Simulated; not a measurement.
**Ti: the effect of target pressure**

Ti:

```
Ti
1.0
     2.95000    0.00000    0.00000
    -1.47500    2.55477    0.00000
     0.00000    0.00000    4.68000
Ti
2
Direct
  0.66667 0.33333 0.75000
  0.33333 0.66667 0.25000
```

Alike in all runs:

- Program: an electronic-structure code
- Task: relaxation of cell and atoms
- Functional: PBE
- Potentials or basis: built-in PAW
- Cutoff: 420 eV (not typed: the program's choice for these potentials)
- k mesh: 10 × 10 × 6
- Occupations: fermi-dirac, width 0.05 eV
- Spin: no spin polarisation

Each run relaxes the cell or the atoms first.

```csv
target pressure,relaxed volume (Å³/atom)
0 GPa,17.40
2 GPa,17.10
5 GPa,16.69
10 GPa,16.08
20 GPa,15.11
30 GPa,?
```

**Question.** What does the run with target pressure 30 GPa give?

**Answer.** Relaxed volume 14.34 Å³/atom.

Worked out: In Murnaghan's law V^(-B') rises as a straight line in P. The other rows fit best with B' = 3.3, V0 = 17.40 Å³/atom and B0 = 111 GPa, which gives 14.35 Å³/atom at 30 GPa, against the run's 14.34.

Caveats: the plane-wave basis is chosen anew once the cell has moved, so the energies of steps on either side of that aren't comparable; the volume moved by over 15 % (some runs).

Time and hardware: 6 timed runs behind this (PBE cell relaxation; inputs of 2 atoms) needed 4.1 to 6.5 s of wall time each (median 5.4 s), on 2 threads of Arm Neoverse V2. Launch command: `dft run input.yaml --threads 2 --pin off --max-ram 5632MiB --backend cpu --events-out ev --progress --plain --runs-dir out`. The hosts were shared, and the program was a development build.
